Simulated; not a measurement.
One structure, 5 elements: LiH, NaH, KH, RbH, CsH

Plane-wave DFT with scalar-relativistic PAW potentials, cutoff 420 eV, Γ-centred meshes chosen by cell and gap, Gaussian smearing with energies taken to zero width. Every cell was relaxed (cell and atoms) in a run of its own, within the symmetry of its start. Functional: LDA.

All members share space group Fm-3m and the same sites; only the element on one set of sites changes (Li, Na, K, Rb, Cs). Members needn't be the stable form of their composition. Energies over the elements, where given, are against the elements' standard states in the same functional (H₂, N₂, O₂ and halogens uncorrected, Hg as a solid). The first member:

Space group Fm-3m (No. 225). a = 3.911 Å, b = 3.911 Å, c = 3.911 Å, α = 90.00°, β = 90.00°, γ = 90.00°
```
atom site symmetry x y z
  Li    4a m-3m  0.0000  0.0000  0.0000
   H    4b m-3m  0.5000  0.0000  0.0000
```

**Question.** How do size, gap and binding change down the group?

**Answer.**
| compound | V (Å³/atom) | a (Å) | gap on mesh (eV) | energy over elements (eV/atom) |
| --- | --- | --- | --- | --- |
| LiH | 7.48 | 3.911 | 2.54 | -0.548 |
| NaH | 12.90 | 4.691 | 3.55 | -0.300 |
| KH | 20.55 | 5.478 | 3.04 | -0.316 |
| RbH | 24.27 | 5.791 | 2.43 | -0.275 |
| CsH | 28.40 | 6.102 | 1.75 | -0.291 |

Over the series the volume grows at each step down the group; the gap has no steady trend; binding against the elements is strongest for Li.

Spin-orbit coupling is left out, which matters for the bands of heavy elements.

Cost: 11 timed runs behind this needed 0.42 to 5.2 s of wall time each (median 1.9 s), on 1 to 4 threads of various Arm Neoverse processors (where recorded). Some hosts were shared with other jobs. The program was a development build.
